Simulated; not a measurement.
Crystal: NbB2.

```xyz
3
Lattice="3.0860 0.0000 0.0000 -1.5430 2.6726 0.0000 0.0000 0.0000 3.3060" Properties=species:S:1:pos:R:3 pbc="T T T"
Nb    0.0000    0.0000    0.0000
B     1.5430    0.8909    1.6530
B     0.0000    1.7817    1.6530
```

| Property | Result |
| --- | --- |
| Program | unnamed code |
| Task | relaxation of cell and atoms |
| Functional | revPBE |
| Dispersion | D4 |
| Potentials or basis | built-in PAW |
| Cutoff | 420 eV (not typed: the program's choice for these potentials) |
| k mesh | 10 × 10 × 8 |
| Occupations | fermi-dirac, width 0.05 eV |
| Spin | no spin polarisation |

At the start: volume 9.09 Å³/atom.

Task: Where does the relaxation end?

Result: It ends after 5 steps and the volume is 8.92 Å³/atom (-1.9 %); space group P6/mmm (No. 191, to 0.05 Å).

Step by step:
```
step  energy change (eV)  largest force (eV/Å)  volume (Å³)
   1              0.0000                0.0000        27.27
   2             -0.0121                0.0000        26.61
   3             -0.0133                0.0000        26.76
   4             -0.0133                0.0000        26.75
   5             -0.0127                0.0000        26.75
```

Final structure:
```
Nb B
1.0
     3.08203    0.00000    0.00000
    -1.54102    2.66912    0.00000
     0.00000    0.00000    3.25196
Nb B
1 2
Direct
  0.00000 0.00000 0.00000
  0.66667 0.33333 0.50000
  0.33333 0.66667 0.50000
```

Caveat: the plane-wave basis is chosen anew once the cell has moved, so the energies of steps on either side of that aren't comparable; pairwise dispersion overbinds metals, which lowers pressure and volume; the PAW data sets come from PBE, with cores solved anew for the run's functional, which leaves a small shift of forces and pressure.

Cost: the revPBE+D4 cell relaxation behind this (3 atoms in its input) needed 2.2 s of wall time on 2 threads of AMD EPYC 9R45 (Zen 5), with a peak memory of 0.38 GiB. Command: `dft run input.yaml --threads 2 --pin off --max-ram 5632MiB --backend cpu --events-out ev --progress --plain --runs-dir out`. The host was shared, and the program was a development build.
